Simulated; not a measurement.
The system is Ac.

```
Ac
1.0
     0.00000    2.65550    2.65550
     2.65550    0.00000    2.65550
     2.65550    2.65550    0.00000
Ac
1
Cartesian
  0.0000 0.0000 0.0000
```

* Program: an electronic-structure code
* Task: single point
* Functional: PBEsol
* Potentials or basis: all-electron LAPW, scalar-relativistic
* Cutoff: 115 eV (chosen from the basis error)
* Basis error allowed: 0.001 eV/atom
* k mesh: 9 × 9 × 9
* Occupations: fermi-dirac, width 0.05 eV
* Spin: no spin polarisation

On this cell: pressure 3.8 GPa; band gap on the k mesh none (metal or under the smearing width).

The same run follows on a disturbed copy (cell strained at random at fixed volume):

```
Ac
1.0
    -0.04606    2.66445    2.78222
     2.51965   -0.00122    2.73737
     2.53683    2.63678   -0.01839
Ac
1
Cartesian
  0.0047 -0.0458 -0.0146
```

Task: What changes?

Result: The energy (extrapolated to zero smearing) moves by +16.4 meV/atom; pressure 3.9 GPa; band gap on the k mesh none (metal or under the smearing width).

Stress tensor (GPa, compression positive):
```
 5.16  0.38  0.69
 0.38  4.08 -0.28
 0.69 -0.28  2.46
```

Caveats: spin-orbit coupling is left out, which moves the levels of the heavy elements.

Of two timed runs behind this (PBEsol single point), the shorter took 2.2 s of wall time and the longer 14 s, on 2 threads of AMD EPYC 7R43 (Zen 3). Launch command: `dft run input.yaml --threads 2 --pin off --max-ram 6144MiB --backend cpu --events-out ev --progress --plain --runs-dir out`. The hosts were shared with other jobs. The program was a development build.
